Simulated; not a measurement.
# LaCuSi, single run

The command:

```bash
dft run input.yaml --threads 1 --pin off --max-ram 2560MiB --backend cpu --events-out ev --progress --plain --runs-dir out
```

The input file (plane waves):

```yaml
crystal:
  lattice:
    - [4.334756, 0.0, 0.0]
    - [-2.167378, 3.75401, 0.0]
    - [0.0, 0.0, 8.287362]
  atoms:
    - { symbol: La, position: [0.0, 0.0, 0.0] }
    - { symbol: La, position: [0.0, 0.0, 0.5] }
    - { symbol: Cu, position: [0.3333, 0.6667, 0.25] }
    - { symbol: Cu, position: [0.6666, 0.3333, 0.75] }
    - { symbol: Si, position: [0.3333, 0.6667, 0.75] }
    - { symbol: Si, position: [0.6666, 0.3333, 0.25] }
  symmetry: { tolerance: 0.0003 }
kpoints:
  mp_grid: { grid: [5, 5, 2], shift: [0, 0, 0] }
magnetization:
  spin_polarized: false
scf:
  occupations: { method: gaussian, width: 0.0232 }
  convergence: { dr2_threshold: 1.0e-11 }
hamiltonian:
  pseudopotentials: { kind: paw }
  xc: pbesol
basis:
  ecutwfc: 420
output:
  forces: true
  stress: true
  eigenvalues: true
```

Origin of the cell: a database entry, scaled a little.

Output (shortened):

```
Warning: the atoms were moved onto the symmetric positions of the space group found under crystal.symmetry.tolerance 3.0e-4 (fractional; no operation is sought that the atoms, as they stand i […]
Pseudopotentials: kind: paw
Pseudopotential: La, paw, valence charge 11, recommended cutoff 420 eV (normal), La.paw
Pseudopotential: Cu, paw, valence charge 19, recommended cutoff 420 eV (normal), Cu.paw
Pseudopotential: Si, paw, valence charge 4, recommended cutoff 420 eV (normal), Si.paw
Functional definition: PBEsol
  exchange = pbesol_x
  correlation = pbesol_c
Crystal: 6 atoms, lattice volume = 134.858 Å³
Basis set: ecut = 420 eV, 2661 PW (Γ), exchange–correlation on 60×60×120 points (8 copies of the dense FFT grid, shifted against one another)
Bands: 41, of which v1, the nominal top of the filled ones, is band 34 counted from 1 (33 counted from 0)
Symmetry: 24 space group operations
Space group: P63/mmc (ITA 194), of the structure as read, at distance tolerance 1.5e-3 Å
k-points: 10 of 50
[… 9 lines left out …]
Initial density: superposition of atomic densities (neutral atoms: chi_scale 0, normalization atom), corrected by the library's trained network
Functional: x = pbesol(κ = 0.804, μ = 0.123457), c = pbesol(β = 0.046)
SCF iter   1: F=—  HF=-26746.536133 eV  Δρ=5.81e-3  dr2=3.14e-2
SCF iter   2: F=—  HF=-26746.530763 eV  Δρ=1.85e-3  dr2=8.38e-3  defer=25
SCF iter   3: F=—  HF=-26746.529148 eV  Δρ=1.37e-3  dr2=3.35e-3  defer=15
SCF iter   4: F=—  HF=-26746.528117 eV  Δρ=4.32e-4  dr2=1.55e-4  defer=15
SCF iter   5: F=—  HF=-26746.528089 eV  Δρ=6.39e-5  dr2=1.22e-5  defer=15
SCF iter   6: F=—  HF=-26746.528099 eV  Δρ=1.24e-5  dr2=3.45e-7  defer=15
SCF iter   7: F=—  HF=-26746.528103 eV  Δρ=1.07e-5  dr2=1.12e-7  defer=15
SCF iter   8: F=—  HF=-26746.528103 eV  Δρ=1.70e-6  dr2=2.41e-9  defer=15
SCF iter   9: F=—  HF=-26746.528103 eV  Δρ=3.70e-7  dr2=2.22e-10  defer=15
SCF iter  10: F=-26746.528103 eV  HF=-26746.528103 eV  Δρ=6.29e-8  dr2=6.52e-12
SCF 1 converged in 10 iterations: F = -26746.528103 eV  dr2 = 6.52e-12
SCF converged after 10 iterations
Free energy (F): -26746.528103 eV
Harris-Foulkes:  -26746.528103 eV  (|F-HF|=0.00e0)
Internal energy: -26746.527243 eV  (E = F + TS)
E sigma→0 (E₀):  -26746.527673 eV
Entropy (-TS):   -0.000861 eV (-0.143 meV/atom)
Fermi energy:    10.570537 eV
--- Per-component energies (eV) ---
  E_band       = -1004.160029
  E_kinetic    = 1058.124753
  E_local      = -12259.539093  (includes V_loc(G=0)·N_el)
  E_nonlocal   = 1025.376437
  E_hartree    = 5409.336285
  E_xc         = -561.387871
  E_vxc        = -615.274195  (∫ρ·V_xc dr)
  E_paw        = -14906.372729  (= ΣΔE_a)
  E_vpaw       = -1031.520866  (= ΣTr[D̂ρ^β])
  E_aug_tail   = 0.000562  (compensation charges beyond the density's cutoff)
  E_ewald      = -6512.880133
  E_core_change = 0.814545  (= ΣΔE_core)
  E_smearing   = -0.000861  (= −TS)
  Σ components = -26746.528103   (vs F -26746.528103, Δ=0.00e0)
--- Forces (eV/Å), atoms counted from 1 ---
  atom   1  La     0.000000    -0.000000     0.000000
  atom   2  La    -0.000000     0.000000    -0.000000
  atom   3  Cu     0.000000    -0.000000     0.000000
  atom   4  Cu     0.000000     0.000000     0.000000
  atom   5  Si    -0.000000    -0.000000     0.000000
  atom   6  Si    -0.000000     0.000000     0.000000
  max |Σ_I F_I| component: 1.85e-17 eV/Å
--- Stress (GPa, compression-positive) ---
       -7.102935      -0.000000       0.000000
        0.000000      -7.102935       0.000000
        0.000000       0.000000      -5.360707
  P = ⅓ Tr σ = -6.5222 GPa (-65.222 kbar)
```

Caveats: no moments, though an odd count or open d shells may carry them; no spin-orbit coupling, though heavy elements are present; the k mesh is coarse if the cell is a metal.

The run took 5.5 s of wall time on 1 CPU thread(s) of a shared host, from the program's own first density.
